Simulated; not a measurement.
Starting structure of a cell relaxation (symmetry kept):

```xyz
2
Lattice="0.0000 2.8841 2.8841 2.8841 0.0000 2.8841 2.8841 2.8841 0.0000" Properties=species:S:1:pos:R:3 pbc="T T T"
Sn    2.8841    2.8841    2.8841
S     0.0000    0.0000    0.0000
```

These are results of DFT PBEsol, scalar-relativistic, plane waves, PAW, not measurements.

Cutoff 420 eV; k points 8×8×8 on the computed 2-atom cell (Γ-centred); Gaussian smearing, width 0.02 eV; no spin polarisation.

Problem. What does it relax to?

Solution. The volume drops by 0.35 Å³/atom to 23.64 Å³/atom, and the energy falls by 1.0 meV/atom. Final structure:
Space group Fm-3m (No. 225). a = 5.740 Å, b = 5.740 Å, c = 5.740 Å, α = 90.00°, β = 90.00°, γ = 90.00°
| atom | site | symmetry | x | y | z |
| --- | --- | --- | --- | --- | --- |
| Sn | 4b | m-3m | 0.5000 | 0.0000 | 0.0000 |
| S | 4a | m-3m | 0.0000 | 0.0000 | 0.0000 |

This rock-salt form isn't the usual stable structure of the compound.

Cost: 1 run of about 0.099 core-minutes, on Arm Neoverse V1 (shared hosts).